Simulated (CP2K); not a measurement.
# SnSb (Stistaite) (R-3m) in CP2K: reference runs

Aim: a first look at SnSb (Stistaite) with PBE, on the cell as given and on a disturbed one.

All numbers are computed with CP2K 2026.2; they aren't measurements. Logs are shortened: lines on timing, memory, paths and dates and some standing lists are left out, and cuts for length are marked.

### Step 1. Starting point

It takes space group R-3m (No. 166, trigonal). Conventional cell: a = 4.307 Å, b = 4.307 Å, c = 10.721 Å, α = 90.00°, β = 90.00°, γ = 120.00°. Sb (site symmetry -3m) has 6 Sn at 3.06 Å as nearest neighbours. Sn (site symmetry -3m) has 6 Sb at 3.06 Å as nearest neighbours.

### Step 2. Single point, PBE

snsb_scf.inp reads:

```
&GLOBAL
  PROJECT snsb_scf
  RUN_TYPE ENERGY_FORCE
  PRINT_LEVEL LOW
&END GLOBAL
&FORCE_EVAL
  METHOD QS
  STRESS_TENSOR ANALYTICAL
  &DFT
    BASIS_SET_FILE_NAME BASIS_MOLOPT_UZH
    POTENTIAL_FILE_NAME POTENTIAL_UZH
    &MGRID
      CUTOFF 450
      REL_CUTOFF 60
      NGRIDS 5
    &END MGRID
    &QS
      METHOD GPW
      EPS_DEFAULT 1.0E-10
    &END QS
    &KPOINTS
      SCHEME MONKHORST-PACK 8 8 8
      GAMMA_CENTERED T
      SYMMETRY T
      SYMMETRY_BACKEND SPGLIB
    &END KPOINTS
    &SCF
      SCF_GUESS ATOMIC
      EPS_SCF 1.0E-6
      MAX_SCF 100
      ADDED_MOS 10
      CHOLESKY OFF
      EPS_EIGVAL 1.0E-7
      &DIAGONALIZATION ON
        ALGORITHM STANDARD
      &END DIAGONALIZATION
      &MIXING ON
        METHOD BROYDEN_MIXING
        ALPHA 0.4
        BETA 1.5
        NBUFFER 8
      &END MIXING
      &SMEAR ON
        METHOD FERMI_DIRAC
        ELECTRONIC_TEMPERATURE [K] 580.226
      &END SMEAR
    &END SCF
    &XC
      &XC_FUNCTIONAL
        &GGA_X_PBE
        &END GGA_X_PBE
        &GGA_C_PBE
        &END GGA_C_PBE
      &END XC_FUNCTIONAL
    &END XC
    &PRINT
      &KPOINTS ON
      &END KPOINTS
      &MULLIKEN ON
      &END MULLIKEN
      &MO ON
        ENERGIES T
        OCCUPATION_NUMBERS T
        &EACH
          QS_SCF 0
        &END EACH
        ADD_LAST NUMERIC
      &END MO
      &LOWDIN ON
      &END LOWDIN
      &HIRSHFELD ON
        SHAPE_FUNCTION DENSITY
      &END HIRSHFELD
      &E_DENSITY_CUBE ON
        STRIDE 1
      &END E_DENSITY_CUBE
      &V_HARTREE_CUBE ON
        STRIDE 1
      &END V_HARTREE_CUBE
      &ELF_CUBE ON
        STRIDE 1
      &END ELF_CUBE
    &END PRINT
  &END DFT
  &SUBSYS
    &CELL
      ABC 4.3536877278 4.3536877278 4.3536877278
      ALPHA_BETA_GAMMA 59.2891995940 59.2891995941 59.2891995945
      PERIODIC XYZ
    &END CELL
    &COORD
      SCALED
      Sb  0.5000000000 0.5000000000 0.5000000000
      Sn  0.0000000000 0.0000000000 0.0000000000
    &END COORD
    &KIND Sb
      BASIS_SET TZVP-MOLOPT-PBE-GTH-q5
      POTENTIAL GTH-PBE-q5
    &END KIND
    &KIND Sn
      BASIS_SET TZVP-MOLOPT-PBE-GTH-q4
      POTENTIAL GTH-PBE-q4
    &END KIND
    &PRINT
      &ATOMIC_COORDINATES ON
      &END ATOMIC_COORDINATES
      &CELL ON
      &END CELL
      &SYMMETRY ON
      &END SYMMETRY
    &END PRINT
  &END SUBSYS
  &PRINT
    &FORCES ON
    &END FORCES
    &STRESS_TENSOR ON
    &END STRESS_TENSOR
  &END PRINT
&END FORCE_EVAL
```

Potentials or basis: POTENTIAL_UZH Sb GTH-PBE-q5, Sn GTH-PBE-q4; TZVP-MOLOPT-PBE-GTH basis.

Run with:

```bash
> OMP_NUM_THREADS=1 cp2k.psmp -i snsb_scf.inp -o snsb_scf.out
```

snsb_scf.out:

```text

 CP2K| version string:                                       CP2K version 2026.2
 CP2K| Input file name                                              snsb_scf.inp

 GLOBAL| Force Environment number                                              1
 GLOBAL| Basis set file name                                    BASIS_MOLOPT_UZH
 GLOBAL| Potential file name                                       POTENTIAL_UZH
 GLOBAL| MM Potential file name                                     MM_POTENTIAL
 GLOBAL| Coordinate file name                                      __STD_INPUT__
 GLOBAL| Method name                                                        CP2K
 GLOBAL| Project name                                                   snsb_scf
 GLOBAL| Run type                                                   ENERGY_FORCE
 GLOBAL| FFT library                                                       FFTW3
[... 8 lines left out ...]
 GLOBAL| CPU model name                                                  UNKNOWN

 CELL| Volume [angstrom^3]:                                            57.407656
 CELL| Vector a [angstrom]:       4.354     0.000     0.000   |a| =     4.353688
 CELL| Vector b [angstrom]:       2.223     3.743     0.000   |b| =     4.353688
 CELL| Vector c [angstrom]:       2.223     1.265     3.523   |c| =     4.353688
 CELL| Angle (b,c), alpha [degree]:                                    59.289200
 CELL| Angle (a,c), beta  [degree]:                                    59.289200
 CELL| Angle (a,b), gamma [degree]:                                    59.289200
 CELL| Numerically orthorhombic:                                              NO
 CELL| Periodicity                                                           XYZ

 CELL_REF| Volume [angstrom^3]:                                        57.407656
 CELL_REF| Vector a [angstrom     4.354     0.000     0.000   |a| =     4.353688
 CELL_REF| Vector b [angstrom     2.223     3.743     0.000   |b| =     4.353688
 CELL_REF| Vector c [angstrom     2.223     1.265     3.523   |c| =     4.353688
 CELL_REF| Angle (b,c), alpha [degree]:                                59.289200
 CELL_REF| Angle (a,c), beta  [degree]:                                59.289200
 CELL_REF| Angle (a,b), gamma [degree]:                                59.289200
 CELL_REF| Numerically orthorhombic:                                          NO
 CELL_REF| Periodicity                                                       XYZ
[... 9 lines left out ...]
 TOTAL NUMBERS AND MAXIMUM NUMBERS

  Total number of            - Atomic kinds:                                   2
                             - Atoms:                                          2
                             - Shell sets:                                     2
                             - Shells:                                        14
                             - Primitive Cartesian functions:                  8
                             - Cartesian basis functions:                     36
                             - Spherical basis functions:                     34

  Maximum angular momentum of- Orbital basis functions:                        2
                             - Local part of the GTH pseudopotential:          0
                             - Non-local part of the GTH pseudopotential:      4

 MODULE QUICKSTEP: ATOMIC COORDINATES IN ANGSTROM

   Atom Kind Element         X             Y             Z       Z(eff)     Mass
      1    1 Sb   51      4.400294      2.504247      1.761368   5.0000 121.7600
      2    2 Sn   50      0.000000      0.000000      0.000000   4.0000 118.7100

 Crystal Symmetry Information
       International Symbol:                                                R-3m
       Point Group Symbol:                                                   -3m
       Schoenflies Symbol:                                                 D3d^5
       Number of Symmetry Operations:                                         12

 SCF PARAMETERS         Density guess:                                    ATOMIC
                        --------------------------------------------------------
                        max_scf:                                             100
[... 7 lines left out ...]
                        --------------------------------------------------------
                        level_shift [a.u.]:                             0.000000
                        added MOs                                        10    0
                        --------------------------------------------------------
                        Mixing method:                            BROYDEN_MIXING
[... 11 lines left out ...]
 *******************************************************************************
 BRILLOUIN| K-point scheme                                        Monkhorst-Pack
 BRILLOUIN| K-Point grid                                             8    8    8
 BRILLOUIN| Gamma-centered k-point mesh                                     ON
 BRILLOUIN| K-point symmetry accuracy                               0.100000E-05
 BRILLOUIN| K-Point point group symmetrization                                ON
[... 172 lines left out ...]
 MO|     14               0.752549              20.477903               0.000000
 MO|     15               0.760596              20.696881               0.000000
 MO| Sum:                                                              10.000000
 MO| E(Fermi):            0.181523 a.u.          4.939482 eV
 MO| Band gap:            0.219938 a.u.          5.984809 eV

 MO| EIGENVALUES AND OCCUPATION NUMBERS FOR K POINT 5
 MO|
 MO|  Index      Eigenvalue [a.u.]        Eigenvalue [eV]             Occupation
 MO|      1              -0.157457              -4.284625               2.000000
 MO|      2              -0.040761              -1.109169               2.000000
 MO|      3               0.011935               0.324773               2.000000
 MO|      4               0.087371               2.377481               2.000000
 MO|      5               0.094175               2.562623               2.000000
 MO|      6               0.320440               8.719623               0.000000
 MO|      7               0.403156              10.970423               0.000000
 MO|      8               0.419462              11.414143               0.000000
 MO|      9               0.485114              13.200611               0.000000
 MO|     10               0.620067              16.872877               0.000000
 MO|     11               0.626400              17.045202               0.000000
 MO|     12               0.703803              19.151457               0.000000
 MO|     13               0.718185              19.542820               0.000000
 MO|     14               0.740141              20.140248               0.000000
 MO|     15               0.757242              20.605598               0.000000
 MO| Sum:                                                              10.000000
 MO| E(Fermi):            0.181523 a.u.          4.939482 eV
 MO| Band gap:            0.226266 a.u.          6.156999 eV

 MO| EIGENVALUES AND OCCUPATION NUMBERS FOR K POINT 6
 MO|
 MO|  Index      Eigenvalue [a.u.]        Eigenvalue [eV]             Occupation
 MO|      1              -0.145766              -3.966508               2.000000
 MO|      2              -0.074310              -2.022081               2.000000
 MO|      3               0.010079               0.274256               2.000000
 MO|      4               0.101048               2.749650               2.000000
 MO|      5               0.122358               3.329532               2.000000
 MO|      6               0.352319               9.587080               0.000000
 MO|      7               0.370553              10.083271               0.000000
 MO|      8               0.393743              10.714299               0.000000
 MO|      9               0.482426              13.127481               0.000000
 MO|     10               0.553296              15.055942               0.000000
 MO|     11               0.641763              17.463273               0.000000
 MO|     12               0.700354              19.057589               0.000000
 MO|     13               0.719681              19.583509               0.000000
[... 158 lines left out ...]
 MO|      4               0.075816               2.063048               2.000000
 MO|      5               0.210319               5.723083               0.000000
 MO|      6               0.250187               6.807932               0.000000
 MO|      7               0.396121              10.778998               0.000000
 MO|      8               0.434569              11.825217               0.000000
 MO|      9               0.470344              12.798716               0.000000
 MO|     10               0.477068              12.981686               0.000000
 MO|     11               0.631719              17.189951               0.000000
 MO|     12               0.661245              17.993395               0.000000
 MO|     13               0.761966              20.734160               0.000000
 MO|     14               0.798340              21.723933               0.000000
 MO|     15               0.807335              21.968690               0.000000
 MO| Sum:                                                               8.000000
 MO| E(Fermi):            0.181523 a.u.          4.939482 eV

 [... the levels of further k-points ...]

 The electron density is written in Cube    file format to the file:

 snsb_scf-ELECTRON_DENSITY-1_0.cube

 !-----------------------------------------------------------------------------!
                     Mulliken Population Analysis

 #  Atom  Element  Kind  Atomic population                           Net charge
       1     Sb       1          5.143955                             -0.143955
       2     Sn       2          3.856045                              0.143955
 # Total charge                              9.000000                  0.000000

 !-----------------------------------------------------------------------------!

 !-----------------------------------------------------------------------------!
                           Hirshfeld Charges

  #Atom  Element  Kind  Ref Charge     Population                    Net charge
      1       Sb     1       5.000          5.047                        -0.047
      2       Sn     2       4.000          3.953                         0.047

  Total Charge                                                           -0.000
 !-----------------------------------------------------------------------------!

 LOWDIN POPULATION ANALYSIS

 #  Atom  Element  Kind  Atomic population                           Net charge
       1     Sb       1          4.729574                              0.270426
       2     Sn       2          4.270426                             -0.270426
 # Total charge                              9.000000                  0.000000

               ----- ELF is computed on the real space grid -----

 ELF is written in Cube    file format to the file:

 snsb_scf-ELF_S1-1_0.cube

 ENERGY| Total FORCE_EVAL ( QS ) energy [hartree]             -9.021489690557507

 FORCES| Atomic forces [hartree/bohr]
 FORCES|   Atom     x               y               z               |f|
 FORCES|      1 -3.35628440E-15  1.09265360E-14 -3.11850471E-15   1.18481604E-14
 FORCES|      2 -6.71218957E-15 -6.66890529E-16  8.11568675E-16   6.79388516E-15
 FORCES| Sum    -1.00684740E-14  1.02596454E-14 -2.30693603E-15
 FORCES| Total atomic force                                       1.45587241E-14

 STRESS| Analytical stress tensor [bar]
 STRESS|                        x                   y                   z
 STRESS|      x        2.47642611884E+04  -3.16997309741E+03  -2.22960874800E+03
 STRESS|      y       -3.16997309741E+03   2.85302609057E+04  -1.26888854341E+03
 STRESS|      z       -2.22960874800E+03  -1.26888854341E+03   2.94418471639E+04
 STRESS| 1/3 Trace                                             2.75787897527E+04
 STRESS| Determinant                                           2.03060823911E+13

 STRESS| Eigenvectors and eigenvalues of the analytical stress tensor [bar]
 STRESS|                        1                   2                   3
 STRESS| Eigenvalues   2.20677235039E+04   3.03343206713E+04   3.03343250828E+04
 STRESS|      x           0.820855236360     -0.266444620933     -0.505177142116
 STRESS|      y           0.467156213097      0.822085729616      0.325484447749
 STRESS|      z           0.328575339162     -0.503172253942      0.799284636007
```

Wall time 23 s (1 thread of Arm Neoverse V1, shared host); peak memory 0.31 GiB.

Results:

```
Free energy            : -245.4872 eV
Pressure               : 2.8 GPa
Band gap on the k mesh : none (metal or under the smearing width)
Mulliken charges       : Sb -0.14; Sn +0.14 e
Hirshfeld charges      : Sb -0.05; Sn +0.05 e
```

Stress tensor (GPa, compression positive):
```
 2.48 -0.32 -0.22
-0.32  2.85 -0.13
-0.22 -0.13  2.94
```

Caveat: Mulliken charges move with the basis; the basis of atomic orbitals isn't converged, which shifts pressures, moduli and gaps. The run has no spin-orbit coupling, so splittings on Sb are missing.

### Step 3. Single point, PBE (atoms moved at random, drawn with an rms of 0.05 Å)

Changes to snsb_scf.inp since step 2:

```diff
@@ -44,3 +44,3 @@
         METHOD FERMI_DIRAC
-        ELECTRONIC_TEMPERATURE [K] 580.226
+        ELECTRONIC_TEMPERATURE 580.23
       &END SMEAR
@@ -48,7 +48,3 @@
     &XC
-      &XC_FUNCTIONAL
-        &GGA_X_PBE
-        &END GGA_X_PBE
-        &GGA_C_PBE
-        &END GGA_C_PBE
+      &XC_FUNCTIONAL PBE
       &END XC_FUNCTIONAL
@@ -73,11 +69,2 @@
       &END HIRSHFELD
-      &E_DENSITY_CUBE ON
-        STRIDE 1
-      &END E_DENSITY_CUBE
-      &V_HARTREE_CUBE ON
-        STRIDE 1
-      &END V_HARTREE_CUBE
-      &ELF_CUBE ON
-        STRIDE 1
-      &END ELF_CUBE
     &END PRINT
@@ -91,5 +78,4 @@
     &COORD
-      SCALED
-      Sb  0.5000000000 0.5000000000 0.5000000000
-      Sn  0.0000000000 0.0000000000 0.0000000000
+      Sb  4.4345767168 2.5221723930 1.7783508690
+      Sn  0.0283512827 -0.0175670206 0.0262267660
     &END COORD
@@ -108,4 +94,2 @@
       &END CELL
-      &SYMMETRY ON
-      &END SYMMETRY
     &END PRINT
```

Potentials or basis: POTENTIAL_UZH Sb GTH-PBE-q5, Sn GTH-PBE-q4; TZVP-MOLOPT-PBE-GTH basis.

Run with:

```bash
> OMP_NUM_THREADS=1 cp2k.psmp -i snsb_scf.inp -o snsb_scf.out
```

Run time: 25 s. Hardware: 1 thread of Arm Neoverse V1, shared host; peak memory 0.32 GiB.

The run converged. Its results:

```yaml
Free_energy: -245.4858 eV
Pressure: 2.8 GPa
Largest_force: 0.078 eV/Å
Band_gap_on_the_k_mesh: none (metal or under the smearing width)
Mulliken_charges: Sb -0.14; Sn +0.14 e
Hirshfeld_charges: Sb -0.05; Sn +0.05 e
```

Forces on the atoms (eV/Å):
```
Sb  -0.012 -0.075  0.020
Sn   0.012  0.075 -0.020
```

Stress tensor (GPa, compression positive):
```
 2.50 -0.31 -0.23
-0.31  2.88 -0.12
-0.23 -0.12  2.97
```

Levels at points of the mesh, in eV from the Fermi level:
```
           k point  band 1  band 2  band 3  band 4  band 5  band 6  band 7  band 8  band 9  band 10
(0.00, 0.00, 0.00)  -11.68   -2.31   -0.80   -0.61   -0.60    4.83    4.85    4.92    6.14     6.37
(0.00, 0.00, 0.50)   -9.46   -7.99   -0.22   -0.14    0.94    1.02    1.44    1.76   10.47    11.98
(0.00, 0.50, 0.00)   -9.46   -7.98   -0.21   -0.14    0.92    1.02    1.42    1.77   10.47    11.99
(0.00, 0.50, 0.50)   -9.12   -5.49   -5.10   -2.90   -2.76    3.13    7.14    7.20    9.21    10.94
(0.50, 0.00, 0.00)   -9.46   -7.99   -0.22   -0.14    0.94    1.02    1.44    1.76   10.47    11.98
(0.50, 0.00, 0.50)   -9.12   -5.47   -5.11   -2.89   -2.76    3.13    7.13    7.20    9.21    10.94
(0.50, 0.50, 0.00)   -9.12   -5.49   -5.10   -2.90   -2.76    3.13    7.14    7.20    9.21    10.94
(0.50, 0.50, 0.50)   -9.52   -8.06   -0.08   -0.07    1.09    1.10    1.58    1.93   10.38    11.97
```

Caveat: Mulliken charges move with the basis; the basis of atomic orbitals isn't converged, which shifts pressures, moduli and gaps. Spin-orbit coupling is left out, which matters for the levels of Sb.
